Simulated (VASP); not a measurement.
# Ga2AsP (R3m) in VASP: further runs

The runs below take Ga2AsP through single point, with PBEsol.

Everything below comes from runs of VASP 6.6.1. Logs are shortened: lines on timing, memory, paths and dates and some standing lists are left out, and cuts for length are marked.

### 1 The structure

The structure is trigonal, space group R3m (No. 160). The conventional cell has a = 3.930 Å, b = 3.930 Å, c = 19.252 Å, α = 90.00°, β = 90.00°, γ = 120.00°. As (site symmetry 3m) is surrounded by 4 Ga at 2.42 to 2.45 Å. Around Ga (site symmetry 3m) lie 1 P at 2.36 Å and 3 As at 2.42 Å. Ga (site symmetry 3m) is surrounded by 3 P at 2.39 Å and 1 As at 2.45 Å. P (site symmetry 3m) has 4 Ga at 2.36 to 2.39 Å as nearest neighbours.

The cell comes from a database or a generator and needn't be the stable form of this composition.

### 2 Single point, PBEsol

The input, INCAR:

```
SYSTEM = Ga2AsP
PREC     = Accurate       ! precision mode
ENCUT    = 460            ! plane-wave cutoff, eV
EDIFF    = 0.001          ! SCF threshold, eV
ISMEAR   = 0              ! smearing method
SIGMA    = 0.05           ! smearing width, eV
LREAL    = .FALSE.        ! projectors in reciprocal space
LASPH    = .TRUE.         ! aspherical terms in the spheres
NELM     = 100            ! most SCF steps
ALGO     = Normal         ! electronic algorithm
ISIF     = 2              ! what is computed and relaxed
LWAVE    = .FALSE.        ! write WAVECAR
LCHARG   = .FALSE.        ! write CHGCAR
GGA      = PS             ! functional
ADDGRID  = .FALSE.
```

The input, KPOINTS:

```
regular mesh
0
G
  4 4 4
  0 0 0
```

The input, POSCAR:

```
Ga2AsP
1.0
    1.9651094380      1.1345564630      6.4172648725
   -1.9651094380      1.1345564630      6.4172648725
    0.0000000000     -2.2691129260      6.4172648725
As Ga P
1 2 1
Direct
    0.8878140000      0.8587490000      0.8719230000
    0.5139120000      0.4620610000      0.5269520000
    0.0102050000      0.0016220000      0.0001780000
    0.3712030000      0.3707640000      0.3937200000
```

Potentials or basis: VASP PAW PBE potentials, release 64 (As, Ga_d, P).

On the command line:

```bash
$ cat potpaw_PBE.64/As/POTCAR potpaw_PBE.64/Ga_d/POTCAR potpaw_PBE.64/P/POTCAR > POTCAR
$ mpirun -np 1 vasp_std > vasp.out
```

OUTCAR:

```text
SYSTEM = Ga2AsP
   PREC = Accurate
   ENCUT = 460
   EDIFF = 0.001
   ISMEAR = 0
   LREAL = .FALSE.
   LASPH = .TRUE.
   NELM = 100
   ISIF = 2
   GGA = PS

 Found     36 irreducible k-points:

 Following reciprocal coordinates:
            Coordinates               Weight
  0.000000  0.000000  0.000000      1.000000
  0.250000  0.000000 -0.000000      2.000000
  0.000000  0.250000 -0.000000      2.000000
 -0.000000 -0.000000  0.250000      2.000000
  0.500000  0.000000 -0.000000      1.000000
  0.000000  0.500000 -0.000000      1.000000
   k-points           NKPTS =     36   k-points in BZ     NKDIM =     36   number of bands    NBANDS=     22
   number of dos      NEDOS =    301   number of ions     NIONS =      4
   total plane-waves  NPLWV = 110592
   dimension x,y,z NGX =    48 NGY =   48 NGZ =   48
   dimension x,y,z NGXF=    96 NGYF=   96 NGZF=   96
   ions per type =               1   2   1
   NGX,Y,Z   is equivalent  to a cutoff of  11.72, 11.72, 11.72 a.u.
   NGXF,Y,Z  is equivalent  to a cutoff of  23.45, 23.45, 23.45 a.u.
 SYSTEM =  Ga2AsP
   PREC   = accura    normal or accurate (medium, high low for compatibility)
   ISTART =      0    job   : 0-new  1-cont  2-samecut
   ICHARG =      2    charge: 1-file 2-atom 10-const
   ISPIN  =      1    spin polarized calculation?
   LNONCOLLINEAR =      F non collinear calculations
   LSORBIT =      F    spin-orbit coupling
   LASPH  =      T    aspherical Exc in radial PAW
   ENCUT  =  460.0 eV  33.81 Ry    5.81 a.u.  11.90 11.90 11.90*2*pi/ulx,y,z
   NELM   =    100;   NELMIN=  2; NELMDL= -5     # of ELM steps
   EDIFF  = 0.1E-02   stopping-criterion for ELM
   LREAL  =      F    real-space projection
   EDIFFG = 0.1E-01   stopping-criterion for IOM
   NSW    =      0    number of steps for IOM
   IBRION =     -1    ionic relax: 0-MD 1-quasi-New 2-CG
   NFREE  =      0    steps in history (QN), initial steepest desc. (CG)
   ISIF   =      2    stress and relaxation
   ISYM   =      2    0-nonsym 1-usesym 2-fastsym
   POTIM  = 0.5000    time-step for ionic-motion
   TEBEG  =    0.0;   TEEND  =   0.0 temperature during run
   PSTRESS=    0.0 pullay stress
   NELECT =      36.0000    total number of electrons
   NUPDOWN=      -1.0000    fix difference up-down
   EMIN   =  10.00;   EMAX   =-10.00  energy-range for DOS
   EFERMI =   0.00;   METHOD = LEGACY
   ISMEAR =     0;   SIGMA  =   0.05  broadening in eV -4-tet -1-fermi 0-gaus
   EFERMI_NEDOS =   21; number of points for ismear=-14 and -15
   IALGO  =     38    algorithm
   IMIX   =      4    mixing-type and parameters
     AMIX     =   0.40;   BMIX     =  1.00
     AMIX_MAG =   1.60;   BMIX_MAG =  1.00
  volume/ion in A,a.u.               =      21.46       144.83
  Fermi-wavevector in a.u.,A,eV,Ry     =   1.225381  2.315633 20.429929  1.501557
  Thomas-Fermi vector in A             =   2.360421
   LORBIT       =      0    0 simple, 1 ext, 2 COOP (PROOUT), +10 PAW based schemes
   GGA     = PS    functional components
   LHFCALC =     F    Hartree Fock is set to
   AEXX    =    0.0000 exact exchange contribution
   IVDW    =     0    specifies the selected vdW correction
   LEPSILON=     F    determine dielectric tensor
   LRPA    =     F    only Hartree local field effects (RPA)
 non-spin polarized calculation
 Gauss-broadening in eV      SIGMA  =   0.05
  energy-cutoff  :      460.00
  volume of cell :       85.84
 maximum number of plane-waves:      1942
   NGX = 23   NGY = 23   NGZ = 23

 number of electron      36.0000000 magnetization

 Free energy of the ion-electron system (eV)
  ---------------------------------------------------
  ext. energy  EPLUGINS =         0.00000000
  ---------------------------------------------------
  free energy    TOTEN  =       -18.66809023 eV

  energy without entropy =      -18.66809023  energy(sigma->0) =      -18.66809023

 E-fermi :   4.5519     XC(G=0):  -9.8755

 val. band max:        4.2892410822   @ k =   0.0000   0.0000   0.0000
 cond. band min:       5.2163612321   @ k =   0.0000   0.0000   0.0000
 fundamental gap:      0.9271201498
 Fermi energy:         4.5518820127

 k-point     1 :       0.0000    0.0000    0.0000
  band No.  band energies     occupation
      1     -10.6732      2.00000
      2     -10.6015      2.00000
      3     -10.5814      2.00000
      4     -10.5382      2.00000
      5     -10.5225      2.00000
      6     -10.5122      2.00000
[... 14 lines left out ...]
     21       7.8022      0.00000
     22       7.8590      0.00000

 k-point     2 :       0.2500    0.0000   -0.0000
  band No.  band energies     occupation
      1     -10.6840      2.00000
      2     -10.6114      2.00000
      3     -10.5714      2.00000
      4     -10.5384      2.00000
      5     -10.5148      2.00000
      6     -10.5081      2.00000
[... 14 lines left out ...]
     21       7.6934      0.00000
     22       9.4039      0.00000

 k-point     3 :       0.0000    0.2500   -0.0000
  band No.  band energies     occupation
      1     -10.6850      2.00000
      2     -10.6142      2.00000
      3     -10.5621      2.00000
      4     -10.5383      2.00000
      5     -10.5169      2.00000
      6     -10.5078      2.00000
[... 14 lines left out ...]
     21       7.6550      0.00000
     22       9.4672      0.00000

 k-point     4 :      -0.0000   -0.0000    0.2500
  band No.  band energies     occupation
      1     -10.6871      2.00000
      2     -10.6058      2.00000
      3     -10.5814      2.00000
      4     -10.5391      2.00000
      5     -10.5186      2.00000
      6     -10.5016      2.00000
[... 14 lines left out ...]
     21       7.6953      0.00000
     22       9.5528      0.00000

 k-point     5 :       0.5000    0.0000   -0.0000
  band No.  band energies     occupation
      1     -10.7036      2.00000
      2     -10.6269      2.00000
      3     -10.5545      2.00000
      4     -10.5369      2.00000
      5     -10.5180      2.00000
      6     -10.4988      2.00000
[... 14 lines left out ...]
     21       8.6595      0.00000
     22       9.2024      0.00000

 k-point     6 :       0.0000    0.5000   -0.0000
  band No.  band energies     occupation
      1     -10.7059      2.00000
      2     -10.6258      2.00000
      3     -10.5436      2.00000
      4     -10.5371      2.00000
      5     -10.5213      2.00000
      6     -10.4989      2.00000
[... 14 lines left out ...]
     21       8.7309      0.00000
     22       8.9752      0.00000

 [... further k-points ...]

------------------------ aborting loop because EDIFF is reached ----------------------------------------

  FORCE on cell =-STRESS in cart. coord.  units (eV):
  Direction    XX          YY          ZZ          XY          YZ          ZX
  --------------------------------------------------------------------------------------
  -------------------------------------------------------------------------------------
  Total        1.8233912      0.9021225     -0.3510426     -0.5090938     -0.1991575      0.3755989
  in kB       34.0311301     16.8368958     -6.5517359     -9.5015471     -3.7170052      7.0100450
  external PRESSURE =      14.7720967 kB  Pullay stress =       0.0000000 kB

 VOLUME and BASIS-vectors are now :
 -----------------------------------------------------------------------------
  energy-cutoff  :      460.00
  volume of cell :       85.84
      direct lattice vectors                 reciprocal lattice vectors
     1.965109438  1.134556463  6.417264872     0.254438756  0.146900284  0.051943209
    -1.965109438  1.134556463  6.417264872    -0.254438756  0.146900284  0.051943209
     0.000000000 -2.269112926  6.417264872     0.000000000 -0.293800568  0.051943209

 POSITION                                       TOTAL-FORCE (eV/Angst)
 -----------------------------------------------------------------------------------
      0.05712      0.00308     16.80352         0.580821     -0.954035      1.083523
      0.10189     -0.08842      9.64467        -0.648097      0.944477     -0.601617
      0.01687      0.01301      0.07704        -0.107084     -0.544888     -0.144500
      0.00086     -0.05159      7.28800         0.174360      0.554446     -0.337406
 -----------------------------------------------------------------------------------
    total drift:                                0.000321      0.000107     -0.001578

  FREE ENERGIE OF THE ION-ELECTRON SYSTEM (eV)
  ---------------------------------------------------
  free  energy   TOTEN  =       -18.6680902345 eV

  energy  without entropy=      -18.6680902345  energy(sigma->0) =      -18.66809023
```

stdout:

```text
POSCAR found type information on POSCAR AsGaP
 POSCAR found :  3 types and       4 ions
 scaLAPACK will be used
 -----------------------------------------------------------------------------
|                                                                             |
|                                                                             |
|     You enforced a specific xc type in the INCAR file but a different       |
|     I HOPE YOU KNOW WHAT YOU ARE DOING!                                     |
|                                                                             |
 -----------------------------------------------------------------------------

 LDA part: xc-table for (Slater+PW92), standard interpolation
 POSCAR, INCAR and KPOINTS ok, starting setup
 FFT: planning ... GRIDC
 FFT: planning ... GRID_SOFT
 FFT: planning ... GRID
 WAVECAR not read
 entering main loop
```

It took 2.3 min on 1 thread of AMD EPYC, shared host; peak memory 0.31 GiB.

The run converged, but some of its settings lie outside the range that counts as converged, so its numbers aren't taken as properties of the crystal.

Results:

```
Free energy            : -18.6681 eV
Pressure               : 1.5 GPa
Largest force          : 1.556 eV/Å
Band gap on the k mesh : 0.93 eV, direct
```

Caveat: the k mesh is coarse (spacing up to 0.47 Å⁻¹), so the values aren't converged; the PAW data sets were made with another functional, which shifts forces and pressure a little.

### 3 Single point, PBEsol

Changes to INCAR since step 2:

```diff
@@ -3,3 +3,3 @@
 ENCUT    = 460            ! plane-wave cutoff, eV
-EDIFF    = 0.001          ! SCF threshold, eV
+EDIFF    = 1E-4           ! SCF threshold, eV
 ISMEAR   = 0              ! smearing method
```

KPOINTS is that of step 2.

The input, POSCAR:

```
Ga2AsP
1.0
    1.9651094380      1.1345564630      6.4172648725
   -1.9651094380      1.1345564630      6.4172648725
    0.0000000000     -2.2691129260      6.4172648725
As Ga P
1 2 1
Direct
    0.8750665300      0.8750665300      0.8750665300
    0.4975089600      0.4975089600      0.4975089600
    0.0024443000      0.0024443000      0.0024443000
    0.3749802200      0.3749802200      0.3749802200
```

Potentials or basis: VASP PAW PBE potentials, release 64 (As, Ga_d, P).

On the command line:

```bash
$ cat potpaw_PBE.64/As/POTCAR potpaw_PBE.64/Ga_d/POTCAR potpaw_PBE.64/P/POTCAR > POTCAR
$ mpirun -np 1 vasp_std > vasp.out
```

Wall time 70 s (1 thread of AMD EPYC, shared host); peak memory 0.28 GiB.

The run converged, but some of its settings lie outside the range that counts as converged, so its numbers aren't taken as properties of the crystal.

Results:

| Property | Result |
| --- | --- |
| Free energy | -18.8034 eV |
| Pressure | -0.3 GPa |
| Largest force | 0.032 eV/Å |
| Band gap on the k mesh | 0.92 eV, direct |

Caveat: the k mesh is coarse (spacing up to 0.47 Å⁻¹), so the values aren't converged; the PAW data sets were made with another functional, which shifts forces and pressure a little.
